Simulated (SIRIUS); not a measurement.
## NbRh under changes of volume

One of the cells (15.383 Å³/atom); the others are scaled copies at fixed shape and fractional positions:

```xyz
2
Lattice="2.8420 0.0000 0.0000 0.0000 2.8420 0.0000 0.0000 0.0000 3.8090" Properties=species:S:1:pos:R:3 pbc="T T T"
Rh    1.4210    1.4210    1.9045
Nb    0.0000    0.0000    0.0000
```

```yaml
Program: SIRIUS 7.12.0
Functional: PBEsol
Potentials_or_basis: PseudoDojo 0.4.1 PBEsol standard (scalar relativistic)
Cutoff: 1202 eV
Density_cutoff: 4809 eV
k_mesh: 9 × 9 × 7
Occupations: fermi-dirac, width 0.05 eV
Spin: no spin polarisation
```

```tsv
volume (Å³/atom)	energy over the lowest point (meV/atom)	pressure (GPa)
14.460	41.70	16.2
14.767	16.72	9.9
15.075	3.21	4.2
15.383	0.00	-0.8
15.690	6.03	-5.4
15.998	20.34	-9.4
16.306	?	?
```

**Question.** What does the run at 16.306 Å³/atom give?

**Answer.** Energy over the lowest point 42.07 meV/atom; pressure -13.1 GPa.

Worked out: A Birch-Murnaghan fit of order 3 (a polynomial in V^(-2/3)) to the other rows has its minimum at 15.33 Å³/atom with B0 = V·E''(V) = 244 GPa and B' = 4.5 at fixed shape and positions, which overstates the stiffness. It gives 42.07 meV/atom at 16.306 Å³/atom, against the run's 42.07, and -dE/dV = -13.1 GPa, against -13.1.

Energies are extrapolated to zero smearing.

Cost: 7 timed runs behind this (PBEsol single point; inputs of 2 atoms) took 17 to 22 s of wall time each (median 19 s), on 4 threads of Intel Xeon 6975P-C (Granite Rapids). The hosts were shared with other jobs, which can slow a run.
